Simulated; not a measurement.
**Ba₃V₂O₈ — ¹³⁷Ba nuclear quadrupole resonance**

Cell: a computed structure from the Materials Project (it need not be an observed phase), its atoms then relaxed with PBE in this cell.

Space group R-3m:H (No. 166); a = 5.8121, c = 21.4869 Å, γ = 120.00°.

```
site  Wyckoff  site symmetry       x       y       z
 Ba1       6c             3m  0.0000  0.0000  0.2057
 Ba3       3a            -3m  0.0000  0.0000  0.0000
   V       6c             3m  0.0000  0.0000  0.5931
  O6       6c             3m  0.0000  0.0000  0.6726
  O8      18h             .m  0.6771  0.8386  0.5660
```

One atom of each set is listed; the run and its k-mesh use a cell of 13 atoms with edges of 7.91, 7.91, 7.91 Å.

The numbers come from a DFT calculation (PBE, plane waves and PAW, scalar-relativistic, 420 eV cutoff, Γ-centred 4×4×4 k-points, Fermi–Dirac smearing 0.02 eV).

¹³⁷Ba: I = 3/2, Q = 236.0 mb (year-2017 value). Static lattice, zero field.

Sites with a gradient: Ba1 (2 atoms; 10 O at 2.62–2.96 Å); Ba3 (1 atom; 6 O at 2.77 Å).

Q: The simulated spectrum has lines at 27.0, 55.6 MHz. Sort them into the sets that belong together, and say which site each set most likely comes from.

A: For I = 3/2 there is one line, ν = (|C_Q|/2)(1 + η²/3)^½. Ba1: 27.0 MHz (|C_Q| = 54.1 MHz, η = 0.00). Ba3: 55.6 MHz (|C_Q| = 111 MHz, η = 0.00).

The sites follow from the calculation. An axis of threefold or higher order runs through Ba1 and Ba3, so V_zz lies along it and η is zero. Like point charges on the first shell alone (each adding as 1/d³) would give the same order.

Without spin–orbit coupling (the program notes it for Ba) the gradients can shift by some per cent, and by up to a factor of two, as the program warns.

Time and hardware: the run behind this (13 atoms in its input) took 49 s of wall time on one thread of Arm Neoverse V1. Launch command: `dft run input.yaml --threads 1 --pin off --max-ram 2560MiB --backend cpu --events-out ev --progress --plain --runs-dir out`. The host was shared, and the program was a development build.
